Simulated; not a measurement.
# WO3 (P6/mmm): band structure with revPBE

Aim: the band structure of WO3 with revPBE.

Everything below comes from runs of the program. Logs are shortened: lines on timing, memory, paths and dates and some standing lists are left out, and cuts for length are marked.

### Step 1. The crystal as given

Symmetry: P6/mmm, No. 191, hexagonal system. The conventional cell has a = 7.298 Å, b = 7.298 Å, c = 3.899 Å, α = 90.00°, β = 90.00°, γ = 120.00°. Around W (site symmetry mmm) lie 6 O at 1.89 to 1.95 Å. O (site symmetry mm2) has 2 W at 1.89 Å as nearest neighbours. O (site symmetry mmm) is surrounded by 2 W at 1.95 Å.

### Step 2. Band structure, revPBE

Input file input.yaml:

```yaml
crystal:
  lattice:
    - [7.298, 0.0, 0.0]
    - [-3.649, 6.3202533968, 0.0]
    - [0.0, 0.0, 3.899]
  atoms:
    - { symbol: W, position: [0.0, 0.5, 0.0] }
    - { symbol: W, position: [0.5, 0.5, 0.0] }
    - { symbol: W, position: [0.5, 0.0, 0.0] }
    - { symbol: O, position: [0.424, 0.212, 0.0] }
    - { symbol: O, position: [0.212, 0.788, 0.0] }
    - { symbol: O, position: [0.788, 0.576, 0.0] }
    - { symbol: O, position: [0.576, 0.788, 0.0] }
    - { symbol: O, position: [0.788, 0.212, 0.0] }
    - { symbol: O, position: [0.212, 0.424, 0.0] }
    - { symbol: O, position: [0.0, 0.5, 0.5] }
    - { symbol: O, position: [0.5, 0.5, 0.5] }
    - { symbol: O, position: [0.5, 0.0, 0.5] }
hamiltonian:
  xc: revpbe
  pseudopotentials: { kind: paw }
kpoints:
  mp_grid: { grid: [4, 4, 7] }
  band_path:
    path:
      - [[0.0, 0.0, 0.0], [0.5, 0.0, 0.0], [0.3333333333, 0.3333333333, 0.0], [0.0, 0.0, 0.0], [0.0, 0.0, 0.5], [0.5, 0.0, 0.5], [0.3333333333, 0.3333333333, 0.5], [0.0, 0.0, 0.5]]
      - [[0.5, 0.0, 0.5], [0.5, 0.0, 0.0]]
      - [[0.3333333333, 0.3333333333, 0.0], [0.3333333333, 0.3333333333, 0.5]]
    npoints: 10
scf:
  occupations: { method: fermi_dirac, width: 0.05 }
  n_extra_bands: 30
output:
  forces: true
  stress: true
  eigenvalues: true
  fatbands: false
  write_density: true
  write_potential: true
  elf: true
  volumetric_format: npy
```

Potentials or basis: built-in PAW.

Launch:

```console
> dft run input.yaml --threads 4 --pin off --max-ram 11264MiB --backend cpu --events-out ev --progress --plain --runs-dir out
```

What it wrote:

```text
Warning: RAYON_NUM_THREADS=4 ignored (pool sized by the plan → 4); use --threads N
scf.n_extra_bands = 30 over 48 filled bands (N_el = 96.0): the run solves 78 bands
Engine: dft, aarch64-unknown-linux-gnu
Pseudopotentials: kind: paw
Pseudopotential: W, paw, valence charge 14, recommended cutoff 420 eV (normal), W.paw
Pseudopotential: O, paw, valence charge 6, recommended cutoff 420 eV (normal), O.paw
Functional definition: revPBE
  parameter kappa = 1.245
  parameter beta = 0.06672455060314922
  exchange = pbe_x(kappa = kappa, mu = beta*pi^2/3)
  correlation = pbe_c(beta = beta)
Crystal: 12 atoms, lattice volume = 179.842 Å³
Basis set: ecut = 420 eV, 3493 PW (Γ), exchange–correlation on 100×100×54 points (8 copies of the dense FFT grid, shifted against one another)
Bands: 78, of which v1, the nominal top of the filled ones, is band 48 counted from 1 (47 counted from 0)
Symmetry: 24 space group operations
Space group: P6/mmm (ITA 191), of the structure as read, at distance tolerance 5.6e-5 Å
k-points: 16 of 112
Non-local potential: W, projectors of the file, l = 0: 3, l = 1: 2, l = 2: 2, l = 3: 1
Non-local potential: O, projectors of the file, l = 0: 2, l = 1: 2, l = 2: 1
PAW form: soft (Blöchl's): semilocal exchange-correlation on the pseudo side does not see the compensation charge
PAW frozen core: W, regenerated for the run's functional, and the local potential with it (the file was generated under x = pbe(κ = 0.804, μ = 0.2195149727645171), c = pbe(β = 0.06672455060314922))
PAW frozen core: O, regenerated for the run's functional, and the local potential with it (the file was generated under x = pbe(κ = 0.804, μ = 0.2195149727645171), c = pbe(β = 0.06672455060314922))
PAW one-centre angular grid: W, 590 points (default); XC on 64 Gauss nodes
PAW one-centre angular grid: O, 110 points (default); XC on 64 Gauss nodes
Initial density: superposition of atomic densities (neutral atoms: chi_scale 0, normalization atom), corrected by the library's trained network
Initial wavefunctions: pseudopotential atomic-orbital guess
Functional: x = revpbe(κ = 1.245, μ = 0.2195149727645171), c = pbe(β = 0.06672455060314922)
SCF iter   1: F=—  HF=-36303.237474 eV  |F-HF|=—  |Δ(HF+E_count)|=         —  Δρ=3.76e-3  dr2=1.19e-2  ethr=1.77e-3  ⟨swp⟩=6.0  Hψ=5452  notcnv=0  defer=106
preconditioner: auto → Resta (q_TF=auto, 2.457 Å⁻¹)  ε∞=3.1  [insulator: Δε(μ)=0.702 eV  Ē_g=16.215 eV  σ=0.050 eV  W_gap=1.00  n_scr=44 (ndim 8)  ℏωp=23.5 eV  f_vac=0.258  D(μ)=0.01/eV (n_scr^D=0)  ε∞_Penn≈3.1  vacuum switching on, ρ_ref=1.9e-2 e/Å³]
SCF iter   2: F=—  HF=-36303.239325 eV  |F-HF|=—  |Δ(HF+E_count)|=   1.85e-3  Δρ=2.10e-3  dr2=3.35e-3  ethr=1.24e-5  ⟨swp⟩=2.0  Hψ=1768  notcnv=0  defer=310
SCF iter   3: F=—  HF=-36303.239857 eV  |F-HF|=—  |Δ(HF+E_count)|=   5.32e-4  Δρ=1.09e-3  dr2=1.28e-3  ethr=3.49e-6  ⟨swp⟩=2.0  Hψ=1388  notcnv=0  defer=310
SCF iter   4: F=—  HF=-36303.239976 eV  |F-HF|=—  |Δ(HF+E_count)|=   1.19e-4  Δρ=1.58e-4  dr2=3.48e-5  ethr=1.34e-6  ⟨swp⟩=2.0  Hψ=1297  notcnv=0  defer=310
SCF iter   5: F=—  HF=-36303.238920 eV  |F-HF|=—  |Δ(HF+E_count)|=   1.06e-3  Δρ=1.45e-4  dr2=3.36e-5  ethr=3.62e-8  ⟨swp⟩=2.0  Hψ=1536  notcnv=0  defer=310
SCF iter   6: F=—  HF=-36303.238917 eV  |F-HF|=—  |Δ(HF+E_count)|=   3.26e-6  Δρ=2.39e-5  dr2=7.85e-7  ethr=3.50e-8  ⟨swp⟩=2.2  Hψ=1410  notcnv=0  defer=310
SCF iter   7: F=-36303.238918 eV  HF=-36303.238918 eV  |F-HF|=7.29e-8  |Δ(HF+E_count)|=   6.96e-7  Δρ=8.85e-6  dr2=6.97e-8  ethr=1.04e-10  ⟨swp⟩=16.4  Hψ=10364  notcnv=0
SCF 1 converged in 7 iterations: F = -36303.238918 eV  dr2 = 6.97e-8
NSCF: frozen V_eff on 93 k-points
WARN: The output density's exchange-correlation potential varies sharply where the density is thin. Do not read a vacuum level from v_tot or v_xc, or from such a field of the output density. On a cell that repeats whose density bears no net charge and no dipole along the vacuum's axis use v_es (v_loc + v_h of the components); under efield.dipole_correction with no amplitude use v_es + v_field, which holds any external_charges[].barrier, or the levels of the report's work_function block, which leave it out; under a non-zero efield.amplitude the vacuum is tilted and has no level; on a cell that repeats and bears such a dipole with no correction it is tilted too, and efield.dipole_correction with no amplitude gives each side of its ramp a level where efield: is served; in a cell that repeats whose density bears a net charge (total_charge, or a fill off its count) it is curved and has none; of a slab under crystal.periodic whose density bears no net charge use v_es, which has a level on each side, short of where the two are joined; of another it falls or rises all the way out and has none; of a slab beside external_charges read slab_vacuum_level instead, which it has where they leave it neutral. The grid or the basis barely resolves most such structure, and the values can differ between equally converged runs; as a rule a tighter scf.convergence.dr2_threshold does not remove it. Where the density itself ripples (under the LDA too) a higher basis.ecutwfc lessens it. The files hold the spikes' plane waves up to the density's cutoff. Files: v_tot_of_output_density and the like, and their columns of v_z.tsv (output.write_potential); v_xc_of_output_density and the like, and their columns of v_comp_z.tsv (output.write_potential_components). Measured: with its Gaussian average of σ = 0.25 Å subtracted twice, the exchange-correlation potential is over 0.1 eV at 848 of the grid points where the equally averaged density (valence and model cores) is under 1e-3 e/Å³, and 6.19 eV at the most among them, at an averaged density of 2.5e-4 e/Å³. The input density's (outcome.potential() and, of a run that writes arrays, v_tot and v_xc) is over 0.1 eV, so measured, at 836 points of its own thin density, 6.28 eV at the most. See output.write_potential in the manual, Limitations
SCF converged after 7 iterations
Free energy (F): -36303.238918 eV
Harris-Foulkes:  -36303.238918 eV  (|F-HF|=7.29e-8)
Internal energy: -36303.238805 eV  (E = F + TS)
E sigma→0 (E₀):  -36303.238861 eV
Entropy (-TS):   -0.000113 eV (-0.009 meV/atom)
Fermi energy:    5.438525 eV
--- Per-component energies (eV) ---
  E_band       = -1149.335538
  E_kinetic    = 2915.199545
  E_local      = -10050.758354  (includes V_loc(G=0)·N_el)
  E_nonlocal   = 415.158058
  E_hartree    = 3904.932410
  E_xc         = -1460.547562
  E_vxc        = -1553.445936  (∫ρ·V_xc dr)
  E_paw        = -27141.661775  (= ΣΔE_a)
  E_vpaw       = -685.376218  (= ΣTr[D̂ρ^β])
  E_aug_tail   = 0.021870  (compensation charges beyond the density's cutoff)
  E_ewald      = -4885.406227
  E_core_change = -0.176772  (= ΣΔE_core)
  E_smearing   = -0.000113  (= −TS)
  E_closure    = -0.000000  (closes the sum)
  Σ components = -36303.238918   (vs F -36303.238918, Δ=0.00e0)
--- Forces (eV/Å), atoms counted from 1 ---
  atom   1  W      0.00000000     0.00000000     0.00000000
  atom   2  W     -0.00000000    -0.00000000     0.00000000
  atom   3  W      0.00000000     0.00000000     0.00000000
  atom   4  O     -0.15421448    -0.08903577     0.00000000
  atom   5  O     -0.15421448     0.08903577     0.00000000
  atom   6  O      0.00000000     0.17807155     0.00000000
  atom   7  O      0.15421448     0.08903577     0.00000000
  atom   8  O      0.15421448    -0.08903577     0.00000000
  atom   9  O      0.00000000    -0.17807155     0.00000000
  atom  10  O      0.00000000     0.00000000     0.00000000
  atom  11  O      0.00000000     0.00000000     0.00000000
  atom  12  O      0.00000000    -0.00000000     0.00000000
  max |Σ_I F_I| component: 5.55e-17 eV/Å
--- Stress (GPa, compression-positive) ---
       11.663883       0.000000       0.000000
        0.000000      11.663883       0.000000
        0.000000       0.000000      -6.602664
  P = ⅓ Tr σ = 5.5750 GPa (55.750 kbar)
--- Band table (eV; the first three rows and the last of 16) ---
  k-point 0: bands = ["-69.7363", "-69.7347", "-69.7347", "-34.0815", "-34.0678", "-34.0678", "-33.9870", "-33.9448", "-33.9448", "-33.8785", "-33.8704", "-33.8704", "-13.5864", "-13.0825", "-13.0825", "-12.3572", "-12.3572", "-12.3406", "-11.5939", "-11.5135", "-11.5135", "-2.1078", "-1.9062", "-1.9062", "-0.7085", "1.1831", "1.3894", "1.3894", "1.8538", "2.1917", "2.2962", "2.3190", "2.3190", "2.5260", "2.5260", "2.6285", "2.6285", "3.4912", "3.4912", "3.6256", "3.7789", "3.7789", "3.8591", "3.8591", "4.0288", "4.1794", "4.2204", "4.2204", "5.7469", "5.8577", "5.8577", "7.5472", "7.5472", "9.2011", "9.3044", "9.3044", "9.4680", "10.9647", "10.9647", "11.0186", "11.9804", "13.1821", "13.1821", "15.2653", "16.1514", "16.1514", "16.3756", "17.4416", "17.5658", "17.5658", "19.4117", "19.5999", "20.2067", "21.2142", "21.5747", "21.9300", "21.9300", "22.0178"]
  k-point 1: bands = ["-69.7363", "-69.7347", "-69.7347", "-34.0810", "-34.0673", "-34.0673", "-33.9865", "-33.9444", "-33.9444", "-33.8887", "-33.8805", "-33.8805", "-13.5514", "-13.0642", "-13.0642", "-12.1737", "-12.1715", "-12.1715", "-11.5887", "-11.5087", "-11.5087", "-2.1061", "-1.9045", "-1.9045", "-0.6959", "0.6916", "0.9543", "0.9543", "1.3350", "1.8024", "1.8024", "2.1815", "2.3187", "2.3187", "2.4955", "2.5442", "2.5442", "3.3917", "3.5544", "3.5601", "3.5601", "3.6072", "3.6072", "3.8230", "3.8230", "3.9751", "3.9832", "3.9832", "6.5934", "6.6756", "6.6756", "7.5542", "7.5542", "9.3509", "9.4496", "9.4496", "9.7368", "11.7808", "11.7808", "11.7843", "12.3214", "13.5532", "13.5532", "15.2422", "16.2956", "16.2956", "16.4860", "17.4438", "17.7163", "17.7163", "18.2067", "19.1066", "21.2145", "21.5022", "21.6701", "21.6701", "21.6839", "21.9316"]
  k-point 2: bands = ["-69.7362", "-69.7346", "-69.7346", "-34.0798", "-34.0662", "-34.0662", "-33.9855", "-33.9433", "-33.9433", "-33.9114", "-33.9030", "-33.9030", "-13.4914", "-13.0377", "-13.0377", "-11.7350", "-11.6926", "-11.6926", "-11.5770", "-11.4978", "-11.4978", "-2.1022", "-1.9047", "-1.9047", "-0.6686", "-0.0963", "0.0188", "0.0853", "0.0853", "0.3122", "0.3122", "2.1312", "2.2651", "2.2651", "2.5556", "2.5556", "2.6280", "2.7906", "2.8390", "2.9024", "2.9024", "3.3960", "3.3960", "3.8091", "3.8091", "4.6017", "4.6659", "4.6659", "7.5660", "7.5660", "7.8751", "7.9368", "7.9368", "9.7981", "9.8812", "9.8812", "9.8954", "12.4227", "12.4227", "12.7359", "13.7029", "15.1153", "15.1484", "15.1484", "16.7064", "16.7064", "16.8144", "17.0027", "17.4485", "17.9933", "17.9933", "18.6143", "20.0889", "20.3043", "20.3043", "21.1703", "21.3787", "21.3787"]
  k-point 15: bands = ["-69.7356", "-69.7351", "-69.7345", "-34.0536", "-34.0535", "-34.0175", "-34.0174", "-33.9819", "-33.9567", "-33.9267", "-33.9238", "-33.9209", "-13.1204", "-12.8872", "-12.4034", "-12.3995", "-11.8040", "-11.7930", "-11.2858", "-11.2612", "-11.2366", "-1.4886", "-1.4454", "-1.2584", "-1.2107", "-1.0417", "-0.0905", "-0.0547", "0.0695", "0.1830", "0.2191", "0.5680", "0.5990", "0.8064", "1.3178", "1.5075", "1.8150", "1.9526", "2.1014", "3.5913", "3.6313", "3.8570", "3.9401", "4.1474", "4.5173", "4.5341", "4.9083", "4.9172", "7.7107", "8.7080", "8.9026", "8.9678", "9.3960", "9.4078", "9.4670", "10.0116", "10.0463", "13.1342", "13.6780", "14.3549", "15.0236", "15.2855", "15.7195", "16.1458", "16.1791", "16.3963", "16.5578", "16.5708", "17.0009", "17.6556", "17.8731", "19.1626", "19.2553", "19.9335", "20.1288", "20.1529", "21.0612", "21.3030"]
```

Run time: 15 s. Hardware: 4 threads of Arm Neoverse V1, shared host; peak memory 1 GiB.

Results:

- Free energy: -36303.2389 eV
- Pressure: 5.6 GPa
- Largest force: 0.178 eV/Å
- Band gap on the k mesh: 0.71 eV, indirect (least direct gap 1.53 eV)
- Band gap along the path: 0.66 eV, indirect (least direct gap 1.53 eV)

Forces on the atoms (eV/Å):
```
W    0.000  0.000  0.000
W    0.000  0.000  0.000
W    0.000  0.000  0.000
O   -0.154 -0.089  0.000
O   -0.154  0.089  0.000
O    0.000  0.178  0.000
O    0.154  0.089  0.000
O    0.154 -0.089  0.000
O    0.000 -0.178  0.000
O    0.000  0.000  0.000
O    0.000  0.000  0.000
O    0.000  0.000  0.000
```

Stress tensor (GPa, compression positive):
```
11.66  0.00  0.00
 0.00 11.66  0.00
 0.00  0.00 -6.60
```

Levels at the corners of the path, in eV from the valence-band top:
```tsv
point	band 45	band 46	band 47	band 48	band 49	band 50	band 51	band 52
Γ	-1.06	-0.91	-0.87	-0.87	0.66	0.77	0.77	2.46
M	-1.15	-0.89	-0.86	-0.81	0.73	2.61	2.68	2.69
K	-1.27	-1.06	-1.06	-0.67	1.80	1.80	1.99	2.52
Γ	-1.06	-0.91	-0.87	-0.87	0.66	0.77	0.77	2.46
A	-1.27	-0.07	0.00	0.00	2.49	2.49	3.80	3.85
L	-0.58	-0.53	-0.43	-0.02	2.73	3.60	3.83	4.21
H	-0.82	-0.30	-0.21	-0.21	2.57	4.05	4.05	4.07
A	-1.27	-0.07	0.00	0.00	2.49	2.49	3.80	3.85
L	-0.58	-0.53	-0.43	-0.02	2.73	3.60	3.83	4.21
M	-1.15	-0.89	-0.86	-0.81	0.73	2.61	2.68	2.69
K	-1.27	-1.06	-1.06	-0.67	1.80	1.80	1.99	2.52
H	-0.82	-0.30	-0.21	-0.21	2.57	4.05	4.05	4.07
```

Caveat: the pressure holds a Pulay correction of +0.5 GPa for the finite cutoff; spin-orbit coupling is left out, which moves the levels of the heavy elements; the PAW data sets come from PBE, with cores solved anew for the run's functional, which leaves a small shift of forces and pressure.
